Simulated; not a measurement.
The elements of this relaxed trial crystal are hidden behind letters.

```
lattice vectors (Å)
   0.0000    3.6775    3.6775
   3.6775    0.0000    3.6775
   3.6775    3.6775    0.0000
fractional positions
X 0.2500 0.2500 0.2500
X 0.7500 0.7500 0.7500
Z 0.0000 0.0000 0.0000
```

Method: DFT PBE, scalar-relativistic, plane waves, PAW, and for the lanthanide a 4f-in-core norm-conserving potential. Settings of the last relaxation (3-atom cell): 690 eV, 8×8×8 k points, Gaussian smearing of 0.10 eV, no spin polarisation.

* Space group: Fm-3m (No. 225)
* Conventional cell: a = 7.355 Å
* Volume per atom: 33.16 Å³
* Density: 8.72 g/cm³
* Formation energy: −0.04 eV/atom
* Gap on the 8×8×8 mesh of the 3-atom cell: 0 eV (a metal)

Energies are uncorrected and count from the elements' standard states at the same level.

Task: X is a lanthanide and Z is a p-block element of period 6. Which elements are they?

Result: X = Tb, Z = Tl, so the formula is Tb2Tl, here in the fluorite type. Density times volume gives a mean mass of 8.72 × 33.16/1.6605 = 174.1 u per atom, and this set has 174.1 u. Tb has 4 Tl at 3.18 Å and 6 Tb at 3.68 Å; Tl is surrounded by 8 Tb at 3.18 Å. Other sets within the hints have nearly the same mass, so mass alone doesn't settle it; this one was computed.

Spin–orbit coupling, which can matter for Tl, is left out. A structure relaxed within its symmetry needn't be a true minimum. Another cell of the same search, in P4/nmm, lies 173 meV/atom lower, so this cell isn't the stable form at this level. A cell as deposited in COD, relaxed alike (P6_3/mmc), lies 48 meV/atom below the lowest cell that the search refined.

The lanthanide is trivalent by construction, without f bands, f moments or other valences. The reference runs of the other elements, and any phases without the lanthanide, used 420 eV, which shifts energies against them by under 10 meV/atom. The lanthanide's reference is the lowest of its hcp, dhcp and fcc cells.

Time and hardware: 4 of the runs behind this (PBE cell relaxation; inputs of 3 to 6 atoms) took 30 s to 7.9 min of wall time each, on one thread of Intel Xeon at 2.5 GHz (Skylake/Cascade Lake). Launch command: `dft run input.yaml --threads 1 --pin off --max-ram 2816MiB --backend cpu --events-out ev --progress --plain --runs-dir out`. The hosts were shared with other jobs. The program was a development build.
